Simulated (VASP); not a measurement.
# MnS (R-3m) in VASP: further runs

Runs on MnS. Level: PBE. Tasks: single point.

Everything below comes from runs of VASP 6.6.1. Logs are shortened: lines on timing, memory, paths and dates and some standing lists are left out, and cuts for length are marked.

### 1 Starting point

Symmetry: R-3m, No. 166, trigonal system. Conventional cell: a = 3.660 Å, b = 3.660 Å, c = 8.913 Å, α = 90.00°, β = 90.00°, γ = 120.00°. Mn (site symmetry -3m) is surrounded by 6 S at 2.58 Å. Around S (site symmetry -3m) lie 6 Mn at 2.58 Å.

The cell is a database's computed one.

### 2 Single point, PBE, collinear spin, ferromagnetic start

File INCAR:

```
SYSTEM = MnS
ADDGRID = .False.
ALGO = Normal
EDIFF = 1E-6
ENCUT = 800
GGA = PE
ISIF = 2
ISMEAR = 0
ISPIN = 2
LASPH = .True.
LCHARG = .False.
LMAXMIX = 4
LORBIT = 11
LREAL = Auto
LWAVE = .False.
MAGMOM = 4 0
NELM = 100
PREC = Accurate
SIGMA = 0.05
```

File KPOINTS:

```
k-points
0
Gamma
  5 5 5
  0 0 0
```

File POSCAR:

```
MnS
1.0
    1.8299960138      1.0565486912      2.9709202777
   -1.8299960138      1.0565486912      2.9709202777
    0.0000000000     -2.1130973823      2.9709202777
Mn S
1 1
Direct
   -0.0003430000      0.0039840000     -0.0109630000
    0.4802460000      0.5015880000      0.5288910000
```

Potentials or basis: VASP PAW PBE potentials, release 64 (Mn_pv, S_h).

Command:

```sh
cat potpaw_PBE.64/Mn_pv/POTCAR potpaw_PBE.64/S_h/POTCAR > POTCAR
mpirun -np 1 vasp_std > vasp.out
```

OUTCAR:

```text
SYSTEM = MnS
   EDIFF = 1E-6
   ENCUT = 800
   GGA = PE
   ISIF = 2
   ISMEAR = 0
   ISPIN = 2
   LASPH = .True.
   LORBIT = 11
   LREAL = Auto
   NELM = 100
   PREC = Accurate

 Found     63 irreducible k-points:

 Following reciprocal coordinates:
            Coordinates               Weight
  0.000000  0.000000  0.000000      1.000000
  0.200000 -0.000000  0.000000      2.000000
 -0.000000  0.200000  0.000000      2.000000
  0.000000  0.000000  0.200000      2.000000
  0.400000  0.000000  0.000000      2.000000
  0.000000  0.400000  0.000000      2.000000
   k-points           NKPTS =     63   k-points in BZ     NKDIM =     63   number of bands    NBANDS=     15
   number of dos      NEDOS =    301   number of ions     NIONS =      2
   total plane-waves  NPLWV =  46656
   dimension x,y,z NGX =    36 NGY =   36 NGZ =   36
   dimension x,y,z NGXF=    72 NGYF=   72 NGZF=   72
   ions per type =               1   1
   NGX,Y,Z   is equivalent  to a cutoff of  16.42, 16.42, 16.42 a.u.
   NGXF,Y,Z  is equivalent  to a cutoff of  32.83, 32.83, 32.83 a.u.
 SYSTEM =  MnS
   PREC   = accura    normal or accurate (medium, high low for compatibility)
   ISTART =      0    job   : 0-new  1-cont  2-samecut
   ICHARG =      2    charge: 1-file 2-atom 10-const
   ISPIN  =      2    spin polarized calculation?
   LNONCOLLINEAR =      F non collinear calculations
   LSORBIT =      F    spin-orbit coupling
   LASPH  =      T    aspherical Exc in radial PAW
   ENCUT  =  800.0 eV  58.80 Ry    7.67 a.u.   8.41  8.41  8.41*2*pi/ulx,y,z
   NELM   =    100;   NELMIN=  2; NELMDL= -5     # of ELM steps
   EDIFF  = 0.1E-05   stopping-criterion for ELM
   LREAL  =      T    real-space projection
   EDIFFG = 0.1E-04   stopping-criterion for IOM
   NSW    =      0    number of steps for IOM
   IBRION =     -1    ionic relax: 0-MD 1-quasi-New 2-CG
   NFREE  =      0    steps in history (QN), initial steepest desc. (CG)
   ISIF   =      2    stress and relaxation
   ISYM   =      2    0-nonsym 1-usesym 2-fastsym
   POTIM  = 0.5000    time-step for ionic-motion
   TEBEG  =    0.0;   TEEND  =   0.0 temperature during run
   PSTRESS=    0.0 pullay stress
   NELECT =      19.0000    total number of electrons
   NUPDOWN=      -1.0000    fix difference up-down
   EMIN   =  10.00;   EMAX   =-10.00  energy-range for DOS
   EFERMI =   0.00;   METHOD = LEGACY
   ISMEAR =     0;   SIGMA  =   0.05  broadening in eV -4-tet -1-fermi 0-gaus
   EFERMI_NEDOS =   21; number of points for ismear=-14 and -15
   IALGO  =     38    algorithm
   IMIX   =      4    mixing-type and parameters
     AMIX     =   0.40;   BMIX     =  1.00
     AMIX_MAG =   1.60;   BMIX_MAG =  1.00
  volume/ion in A,a.u.               =      17.23       116.29
  Fermi-wavevector in a.u.,A,eV,Ry     =   1.342349  2.536672 24.516344  1.801900
  Thomas-Fermi vector in A             =   2.470510
   LORBIT       =     11    0 simple, 1 ext, 2 COOP (PROOUT), +10 PAW based schemes
   GGA     = PE    functional components
   LHFCALC =     F    Hartree Fock is set to
   AEXX    =    0.0000 exact exchange contribution
   IVDW    =     0    specifies the selected vdW correction
   LEPSILON=     F    determine dielectric tensor
   LRPA    =     F    only Hartree local field effects (RPA)
 spin polarized calculation
 Gauss-broadening in eV      SIGMA  =   0.05
  energy-cutoff  :      800.00
  volume of cell :       34.47
 maximum number of plane-waves:      1807
 NGX is ok and might be reduce to    36
   NGX = 17   NGY = 17   NGZ = 17

 number of electron      19.0000000 magnetization       4.5517926

 Free energy of the ion-electron system (eV)
  ---------------------------------------------------
  ext. energy  EPLUGINS =         0.00000000
  ---------------------------------------------------
  free energy    TOTEN  =       -14.06432006 eV

  energy without entropy =      -14.06304593  energy(sigma->0) =      -14.06368299

 E-fermi :   7.3660     XC(G=0): -10.8202

 val. band max:        7.1944825431   @ k =  -0.4000  -0.4000   0.2000
 cond. band min:       7.3693230621   @ k =  -0.4000  -0.2000  -0.4000
 fundamental gap:      0.1748405189
 Fermi energy:         7.3659954713

 spin component 1

 k-point     1 :       0.0000    0.0000    0.0000
  band No.  band energies     occupation
      1     -43.3493      1.00000
      2     -43.3421      1.00000
      3     -43.3324      1.00000
      4      -7.5106      1.00000
      5       3.8307      1.00000
      6       3.8587      1.00000
      7       3.8727      1.00000
      8       3.9379      1.00000
      9       3.9881      1.00000
     10       5.4391      1.00000
     11       5.4607      1.00000
     12       5.5149      1.00000
     13       9.1533      0.00000
     14      15.7287      0.00000
     15      15.8312      0.00000

 k-point     2 :       0.2000   -0.0000    0.0000
  band No.  band energies     occupation
      1     -43.3500      1.00000
      2     -43.3444      1.00000
      3     -43.3334      1.00000
      4      -7.1131      1.00000
      5       2.5363      1.00000
      6       3.1200      1.00000
      7       3.2277      1.00000
      8       4.1031      1.00000
      9       4.1094      1.00000
     10       4.6758      1.00000
     11       6.4369      1.00000
     12       6.4758      1.00000
     13      10.7716      0.00000
     14      14.2332      0.00000
     15      15.0416      0.00000

 k-point     3 :      -0.0000    0.2000    0.0000
  band No.  band energies     occupation
      1     -43.3504      1.00000
      2     -43.3426      1.00000
      3     -43.3349      1.00000
      4      -7.1130      1.00000
      5       2.5199      1.00000
      6       3.1387      1.00000
      7       3.2441      1.00000
      8       4.0979      1.00000
      9       4.1104      1.00000
     10       4.6593      1.00000
     11       6.4399      1.00000
     12       6.4726      1.00000
     13      10.7648      0.00000
     14      14.2489      0.00000
     15      15.0554      0.00000
[... 19 lines left out ...]
 k-point     5 :       0.4000    0.0000    0.0000
  band No.  band energies     occupation
      1     -43.3520      1.00000
      2     -43.3477      1.00000
      3     -43.3348      1.00000
      4      -6.2884      1.00000
      5       0.4136      1.00000
      6       2.4168      1.00000
      7       2.4592      1.00000
      8       4.4128      1.00000
      9       4.4201      1.00000
     10       4.8033      1.00000
     11       7.5076      0.00003
     12       7.5546      0.00000
     13      10.3854      0.00000
     14      13.0125      0.00000
     15      13.0810      0.00000

 k-point     6 :       0.0000    0.4000    0.0000
  band No.  band energies     occupation
      1     -43.3527      1.00000
      2     -43.3433      1.00000
      3     -43.3385      1.00000
      4      -6.2879      1.00000
      5       0.4091      1.00000
      6       2.4314      1.00000
      7       2.4620      1.00000
      8       4.4087      1.00000
      9       4.4241      1.00000
     10       4.7988      1.00000
     11       7.4940      0.00015
     12       7.5372      0.00000
     13      10.3960      0.00000
     14      13.0354      0.00000
     15      13.0780      0.00000

 [... further k-points ...]

 spin component 2

 k-point     1 :       0.0000    0.0000    0.0000
  band No.  band energies     occupation
      1     -38.9310      1.00000
      2     -38.9287      1.00000
      3     -38.9282      1.00000
      4      -7.2477      1.00000
      5       5.3838      1.00000
      6       5.4361      1.00000
      7       5.4580      1.00000
      8       7.4928      0.00017
      9       7.5226      0.00000
     10       7.5960      0.00000
     11       7.6421      0.00000
     12       7.7014      0.00000
     13      10.1373      0.00000
     14      16.6617      0.00000
     15      16.8287      0.00000

 k-point     2 :       0.2000   -0.0000    0.0000
  band No.  band energies     occupation
      1     -38.9338      1.00000
      2     -38.9307      1.00000
      3     -38.9289      1.00000
      4      -6.8680      1.00000
      5       3.3413      1.00000
      6       4.6244      1.00000
      7       4.6863      1.00000
      8       7.7435      0.00000
      9       7.7905      0.00000
     10       7.8478      0.00000
     11       8.7960      0.00000
     12       8.8561      0.00000
     13      11.7056      0.00000
     14      15.0989      0.00000
     15      16.0664      0.00000

 k-point     3 :      -0.0000    0.2000    0.0000
  band No.  band energies     occupation
      1     -38.9326      1.00000
      2     -38.9314      1.00000
      3     -38.9293      1.00000
      4      -6.8680      1.00000
      5       3.3338      1.00000
      6       4.6448      1.00000
      7       4.6888      1.00000
      8       7.7239      0.00000
      9       7.7701      0.00000
     10       7.8523      0.00000
     11       8.7952      0.00000
     12       8.8765      0.00000
     13      11.6963      0.00000
     14      15.1185      0.00000
     15      16.0750      0.00000
[... 19 lines left out ...]
 k-point     5 :       0.4000    0.0000    0.0000
  band No.  band energies     occupation
      1     -38.9405      1.00000
      2     -38.9319      1.00000
      3     -38.9299      1.00000
      4      -6.0943      1.00000
      5       1.0636      1.00000
      6       3.8671      1.00000
      7       3.9103      1.00000
      8       8.3531      0.00000
      9       8.3759      0.00000
     10       8.4590      0.00000
     11      10.0821      0.00000
     12      10.1955      0.00000
     13      11.1210      0.00000
     14      13.9310      0.00000
     15      14.0042      0.00000

 k-point     6 :       0.0000    0.4000    0.0000
  band No.  band energies     occupation
      1     -38.9395      1.00000
      2     -38.9324      1.00000
      3     -38.9303      1.00000
      4      -6.0941      1.00000
      5       1.0611      1.00000
      6       3.8829      1.00000
      7       3.9143      1.00000
      8       8.3476      0.00000
      9       8.3703      0.00000
     10       8.4502      0.00000
     11      10.0604      0.00000
     12      10.1766      0.00000
     13      11.1457      0.00000
     14      13.9526      0.00000
     15      14.0031      0.00000

 [... further k-points ...]

------------------------ aborting loop because EDIFF is reached ----------------------------------------

  FORCE on cell =-STRESS in cart. coord.  units (eV):
  Direction    XX          YY          ZZ          XY          YZ          ZX
  --------------------------------------------------------------------------------------
  -------------------------------------------------------------------------------------
  Total       -0.4702147     -0.5568142     -0.4052069      0.0480102     -0.0201930     -0.0693966
  in kB      -21.8587297    -25.8844510    -18.8367280      2.2318365     -0.9387076     -3.2260172
  external PRESSURE =     -22.1933029 kB  Pullay stress =       0.0000000 kB

 VOLUME and BASIS-vectors are now :
 -----------------------------------------------------------------------------
  energy-cutoff  :      800.00
  volume of cell :       34.47
      direct lattice vectors                 reciprocal lattice vectors
     1.829996014  1.056548691  2.970920278     0.273224639  0.157746319  0.112198680
    -1.829996014  1.056548691  2.970920278    -0.273224639  0.157746319  0.112198680
     0.000000000 -2.113097382  2.970920278     0.000000000 -0.315492638  0.112198680

 POSITION                                       TOTAL-FORCE (eV/Angst)
 -----------------------------------------------------------------------------------
      1.82208     -1.02954      5.92009        -0.104024     -0.315539      0.159642
     -0.03906     -0.08024      4.48824         0.104024      0.315539     -0.159642
 -----------------------------------------------------------------------------------
    total drift:                                0.003256      0.004722      0.007186

  FREE ENERGIE OF THE ION-ELECTRON SYSTEM (eV)
  ---------------------------------------------------
  free  energy   TOTEN  =       -14.0643200552 eV

  energy  without entropy=      -14.0630459258  energy(sigma->0) =      -14.06368299

 total charge

# of ion       s       p       d       tot
------------------------------------------
    1        0.220   6.171   4.951  11.343
    2        0.812   1.289   0.000   2.101
--------------------------------------------------
tot          1.032   7.461   4.951  13.444

 magnetization (x)

# of ion       s       p       d       tot
------------------------------------------
    1        0.050   0.040   4.063   4.153
    2        0.020   0.035   0.000   0.055
--------------------------------------------------
tot          0.069   0.075   4.063   4.207
```

It took 3.7 min on 1 thread of Intel Xeon Platinum 8488C (Sapphire Rapids), shared host; peak memory 0.28 GiB.

The run converged, but some of its settings lie outside the range that counts as converged, so its numbers aren't taken as properties of the crystal.

Results:

```yaml
Free_energy: -14.0643 eV
Pressure: -2.2 GPa
Largest_force: 0.369 eV/Å
Band_gap_on_the_k_mesh: none (metal or under the smearing width)
Net_moment: 4.55 μB per cell
Site_moments: Mn +4.15; S +0.06 μB
Valence_electrons_inside_the_program's_atomic_spheres: Mn 11.34; S 2.10
```

Caveat: the k mesh is coarse (spacing up to 0.42 Å⁻¹), so the values aren't converged; a cell with one magnetic atom can't hold antiferromagnetic order, which such compounds often take; semilocal functionals often make such compounds metallic where correlation or magnetic order opens a gap, which also shifts bond lengths.

[end of part 1 of 2]
